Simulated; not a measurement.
# TaRu: enthalpy against pressure

TaRu, Pm-3m, a = 3.155 Å. The structure is a COD entry; whether it is the stable form wasn't checked. The program: r2SCAN, PAW, 500 eV, Γ-centred 14×14×14 mesh on 2 atoms, Gaussian smearing 0.10 eV; no spin polarisation. Cell and atoms are relaxed at each pressure, and no other structure is tried, so the rows at high pressure may lie past a change of phase. y is the enthalpy over the state at zero pressure; there V0 = 15.700 Å³/atom. The pressures are the targets, met within 0.02 GPa.

| P (GPa) | y (eV/atom) |
| --- | --- |
| -3.0 | -0.2956 |
| 0.0 | 0.0000 |
| 3.0 | 0.2923 |
| 8.0 | ? |
| 15.0 | 1.4317 |
| 30.0 | 2.7992 |
| 60.0 | 5.3851 |

Question: Fit y = c1 P + c2 P² + c3 P³ to the other rows, say what c1 and c2 mean, and predict the missing value.

Answer: Least squares on the rows shown. y = 0.097890 P − 0.00017019 P² + 5.7581×10⁻⁷ P³. Since dH/dP = V, c1 is V0: 0.097890 eV/GPa × 160.2 = 15.682 Å³ against 15.700; c2 = −V0/(2B0) gives B0 = 288 GPa, where a Birch–Murnaghan fit to the volumes of the same runs (not shown) gives 267 GPa: a cubic over this range folds the higher terms into c2. At P = 8.0 the fit asked for gives 0.7725 eV/atom. The run gave 0.7726 eV/atom, so the fit is 0.0001 eV/atom too low, within the rms miss on the fitted rows (0.0002 eV/atom).

Spin–orbit coupling is left out, which can shift energies with elements as heavy as these.

Cost: 7 of the runs behind this (inputs of 2 atoms) took 27 to 45 s of wall time each (median 28 s), on one thread of Arm Neoverse V2 or Intel Xeon Platinum 8259CL (Skylake/Cascade Lake). Of these: r2SCAN cell relaxation, 45 s. Launch command: `dft run input.yaml --threads 1 --pin off --max-ram 2560MiB --backend cpu --events-out ev --progress --plain --runs-dir out`. The hosts were shared with other jobs. The program was a development build.
